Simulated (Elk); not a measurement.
# Core levels of YbSn₃

```yaml
crystal:
  lattice:
    - [4.68300, 0.00000, 0.00000]
    - [0.00000, 4.68300, 0.00000]
    - [0.00000, 0.00000, 4.68300]
  atoms:
    - { symbol: Yb, position: [0.00000, 0.00000, 0.00000] }
    - { symbol: Sn, position: [0.00000, 0.50000, 0.50000] }
    - { symbol: Sn, position: [0.50000, 0.00000, 0.50000] }
    - { symbol: Sn, position: [0.50000, 0.50000, 0.00000] }
```

Atom numbers follow the list: Yb1, Sn2, Sn3, Sn4.

The cell comes from COD entry 1541075, which wasn't checked; take it as a given geometry.

Semilocal functionals without a Hubbard term describe localised f shells poorly; where the shell is localised, the real material differs.

The calculation used DFT, PBE, all-electron APW+lo, Dirac cores, scalar-relativistic bands in Elk 11.2.3 with local patches.

Numerical set-up: a Γ-centred 6×6×6 k mesh, Fermi–Dirac smearing of 0.0544 eV, R·Kmax = 8 on the mean sphere radius, lmax = 10, no spin polarisation; no run of a second program bears this one out, and levels, gaps and moments can depend on Elk's basis and start.

Levels are Kohn–Sham eigenvalues in eV below the Fermi level. Cores are solved by the Dirac equation on point nuclei, without Breit or QED terms; the bands are scalar-relativistic. These are initial-state values: measured binding energies are usually larger (except deep s levels of the heaviest atoms), while splittings and shifts carry over better.

Yb1 (sphere radius 2.80 bohr, 68.35 e inside): 1s 61167.1, 2s 10355.2, 2p1/2 9875.8, 2p3/2 8828.6, 3s 2332.6, 3p1/2 2121.3, 3p3/2 1898.99, 3d3/2 1539.88, 3d5/2 1491.32, 4s 457.23, 4p1/2 371.75, 4p3/2 321.40, 4d3/2 180.94, 4d5/2 171.77
Sn2 (sphere radius 2.60 bohr, 48.14 e inside): 1s 28991.4, 2s 4371.8, 2p1/2 4083.3, 2p3/2 3852.6, 3s 840.16, 3p1/2 722.97, 3p3/2 680.85, 3d3/2 473.81, 3d5/2 465.11, 4s 129.39

Problem. What are the spin–orbit splittings of the core shells of Sn2?

Solution. 2p 230.7 eV, 3p 42.1 eV, 3d 8.7 eV.

The Elk run behind this (4 atoms in its input) needed 95 s on one thread (processor not recorded).
